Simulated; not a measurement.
Input and command of a calculation (plane waves; scalar-relativistic PAW potentials unless the input names others):

```yaml
crystal:
  lattice:
    - [1.9442555391, 1.1225164588, 8.176317945]
    - [-1.9442555391, 1.1225164588, 8.176317945]
    - [0.0, -2.2450329177, 8.176317945]
  atoms:
    - { symbol: In, position: [0.0011929034, 0.0011929034, 0.0011929034] }
    - { symbol: In, position: [0.1109978602, 0.1109978602, 0.1109978602] }
    - { symbol: Se, position: [0.6173495424, 0.6173495424, 0.6173495424] }
    - { symbol: Se, position: [0.8281596941, 0.8281596941, 0.8281596941] }
basis:
  ecutwfc: 420
kpoints:
  mp_grid: { grid: [12, 12, 12] }
hamiltonian:
  xc: pbesol
  pseudopotentials: { kind: nc }
scf:
  occupations: { method: gaussian, width: 0.03 }
  max_iter: 60
output:
  forces: true
  eigenvalues: true
  stress: true
magnetization:
  spin_polarized: true
  spin_orbit: true
```

```bash
dft run input.yaml --threads 2 --pin off --max-ram 5120MiB --backend cpu --events-out ev --progress --plain --runs-dir out
```

Task: What is wrong with this input?

Result: The program refuses it, because of spin-orbit coupling on scalar files and without noncollinear: true (magnetization: not typed → {"spin_polarized": true, "spin_orbit": true}; hamiltonian.pseudopotentials: not typed → {"kind": "nc"}). Without those keys it is accepted.

Abridged log:
```
Error: 2 input errors — fix all and re-run
  1. inconsistent input (magnetization.spin_orbit, magnetization.noncollinear): true requires noncollinear: true — spin–orbit coupling acts on 2-spinor wavefunctions; set both flags
  2. inconsistent input (magnetization.spin_orbit, hamiltonian.pseudopotentials.kind): true requires a fully-relativistic hamiltonian.pseudopotentials.kind (nc_fr or paw_fr), or kind: all_electron without datasets and paw, which then solves Dirac's equation on LAPW. paw_fr resolves this project's PAW files (source: dft) by j as it reads them
```